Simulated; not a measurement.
Runs of the program on TiRh. The structure is cubic, space group Pm-3m (No. 221). The conventional cell has a = 3.115 Å, b = 3.115 Å, c = 3.115 Å, α = 90.00°, β = 90.00°, γ = 90.00°. Rh (site symmetry m-3m) has 8 Ti at 2.70 Å as nearest neighbours. Around Ti (site symmetry m-3m) lie 8 Rh at 2.70 Å. The cell comes from a database or a generator and needn't be the stable form of this composition.

| task | level | cell | k mesh | atoms under strain | gap on the mesh (eV) | pressure (GPa) | relaxed volume (Å³/atom) |
| --- | --- | --- | --- | --- | --- | --- | --- |
| relaxation of cell and atoms | revPBE+D3(BJ) | relaxed | 9 × 9 × 9 | - | none | 0.0 | 14.21 |
| relaxation of cell and atoms | BLYP+D3(BJ) | relaxed | 9 × 9 × 9 | - | none | 0.0 | 14.29 |
| elastic constants | PBEsol | as given | 7 × 7 × 7 | relaxed | none | -8.3 | - |
| relaxation of cell and atoms | revPBE+D4 | relaxed | 9 × 9 × 9 | - | none | 0.0 | (a) |

Alike in all rows: potentials or basis built-in PAW; no spin polarisation; cutoff (eV) 420; smearing fermi-dirac 0.05 eV.

Q: Fill in the values left out.

A: (a) 14.62.

Caveats: the PAW data sets come from PBE, with cores solved anew for the run's functional, which leaves a small shift of forces and pressure; the plane-wave basis is chosen anew once the cell has moved, so the energies of steps on either side of that aren't comparable (some runs); pairwise dispersion overbinds metals, which lowers pressure and volume (some runs); the cell is more than 3 GPa from zero pressure, which shifts response properties (some runs); the elastic tensor has a negative eigenvalue, so either the cell is unstable as it stands or the mesh is too thin (some runs).

A k mesh can miss the band edges, and the runs leave out spin-orbit coupling on Rh.

A gap of «none» marks a metal or a gap under the smearing width.

Wall-clock times with 2 atoms in the input: BLYP+D3(BJ) cell relaxation, 3.4 s; revPBE+D3(BJ) cell relaxation, 3.9 s; revPBE+D4 cell relaxation, 4 s; PBEsol elastic-constant run, 4.1 s. They ran on 2 threads of Arm Neoverse V2. Launch command: `dft run input.yaml --threads 2 --pin off --max-ram 5632MiB --backend cpu --events-out ev --progress --plain --runs-dir out`. The times give a sense of scale, and aren't a controlled comparison. The hosts were shared with other jobs. The program was a development build.
